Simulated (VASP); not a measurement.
The system is BPO4.

```xyz
6
Lattice="-2.1660 2.1660 3.3200 2.1660 -2.1660 3.3200 2.1660 2.1660 -3.3200" Properties=species:S:1:pos:R:3 pbc="T T T"
P     0.0000    0.0000    0.0000
O     3.2057    0.5978   -0.8698
O     1.5682    1.0397    4.1898
O    -1.0397    1.5682    2.4502
O     0.5978    1.1263    0.8698
B     0.0000    2.1660    1.6600
```

* Program: VASP 6.6.1
* Task: relaxation of cell and atoms
* Functional: revPBE
* Potentials or basis: VASP PAW PBE potentials, release 64 (P, O, B)
* Cutoff: 600 eV
* k mesh: 9 × 9 × 9
* Occupations: fermi-dirac, width 0.05 eV
* Spin: no spin polarisation

At the start: pressure 10.2 GPa; volume 10.38 Å³/atom.

Q: Where does the relaxation end?

A: Over 24 steps the energy falls by 31.6 meV/atom and the volume is 11.29 Å³/atom (+8.8 %); space group I-4 (No. 82, to 0.05 Å).

Step by step:
| step | energy change (eV) | largest force (eV/Å) | pressure (GPa) | volume (Å³) |
| --- | --- | --- | --- | --- |
| 1 | 0.0000 | 1.5106 | 10.16 | 62.30 |
| 2 | 0.1443 | 2.3434 | -6.26 | 68.43 |
| 3 | -0.1544 | 0.4103 | 2.18 | 64.68 |
| 4 | -0.1545 | 0.3820 | 2.33 | 64.63 |
| 5 | -0.1498 | 0.6486 | -3.07 | 66.27 |
| 6 | -0.1640 | 0.2476 | -0.18 | 65.36 |
| 7 | -0.1719 | 0.1788 | 0.04 | 65.61 |
| 8 | -0.1787 | 0.1413 | 0.50 | 66.15 |
| 9 | -0.1818 | 0.2185 | 0.22 | 66.68 |
| 10 | -0.1818 | 0.2131 | 0.22 | 66.67 |
| 11 | -0.1840 | 0.1659 | -0.09 | 66.93 |
| 12 | -0.1869 | 0.0881 | -1.01 | 67.70 |
| 13 | -0.1887 | 0.0319 | -0.30 | 67.66 |
| 14 | -0.1890 | 0.0278 | 0.08 | 67.64 |
| 15 | -0.1891 | 0.0208 | 0.08 | 67.66 |
| 16 | -0.1893 | 0.0427 | 0.10 | 67.70 |
| 17 | -0.1894 | 0.0136 | 0.01 | 67.74 |
| 18 | -0.1894 | 0.0137 | -0.07 | 67.77 |
| 19 | -0.1894 | 0.0121 | -0.07 | 67.76 |
| 20 | -0.1894 | 0.0098 | -0.03 | 67.76 |
| 21 | -0.1894 | 0.0085 | -0.02 | 67.76 |
| 22 | -0.1894 | 0.0072 | 0.02 | 67.76 |
| 23 | -0.1894 | 0.0076 | 0.00 | 67.76 |
| 24 | -0.1894 | 0.0035 | 0.02 | 67.76 |

Final structure:
```
CELL_PARAMETERS angstrom
-2.24179 2.24179 3.37071
2.24179 -2.24179 3.37071
2.24179 2.24179 -3.37071
ATOMIC_POSITIONS crystal
P 0.00000 0.00000 0.00000
O 0.00003 0.61527 0.86875
O 0.86872 0.99997 0.61524
O 0.74652 0.13128 0.13125
O 0.38473 0.25348 0.38476
B 0.75000 0.25000 0.50000
```

Caveat: the PAW data sets were made with another functional, which shifts forces and pressure a little.

The revPBE cell relaxation behind this (6 atoms in its input) took 31 min of wall time on one MPI rank of Intel Xeon Platinum 8488C (Sapphire Rapids). Command: `mpirun -np 1 vasp_std > vasp.out`. The host was shared with other jobs.
